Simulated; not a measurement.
Crystal: GeSe.

```
Se Ge
1.0
     0.00000    2.80845    2.80845
     2.80845    0.00000    2.80845
     2.80845    2.80845    0.00000
Se Ge
1 1
Direct
  0.50000 0.50000 0.50000
  0.00000 0.00000 0.00000
```

Measurements of this composition are mostly on another form, of space group No. 62.

Base run:

```yaml
Program: an electronic-structure code
Functional: LDA
Potentials_or_basis: built-in PAW
Cutoff: "420 eV (not typed: the program's choice for these potentials)"
k_mesh: 8 × 8 × 8
Occupations: fermi-dirac, width 0.05 eV
Spin: no spin polarisation
```

Its results: band gap on the k mesh 0.16 eV, direct; pressure -3.4 GPa.

Question: The run is repeated on the same cell with these changes: functional from LDA to PBE. What comes out?

Answer: Band gap on the k mesh 0.14 eV, direct; pressure 1.5 GPa.

PBE binds less tightly than LDA, so the same cell stands under more pressure.

Caveats: the k mesh misses the band edges, so the gap on the mesh is wider than the one along the path; the PAW data sets come from PBE, with cores solved anew for the run's functional, which leaves a small shift of forces and pressure (some runs).

Wall-clock times with 2 atoms in the input: PBE band structure, 1.8 s; LDA band structure, 2.4 s. They ran on 2 threads of Arm Neoverse V2. Each time covers all that its run computed. The hosts were shared, and the program was a development build.
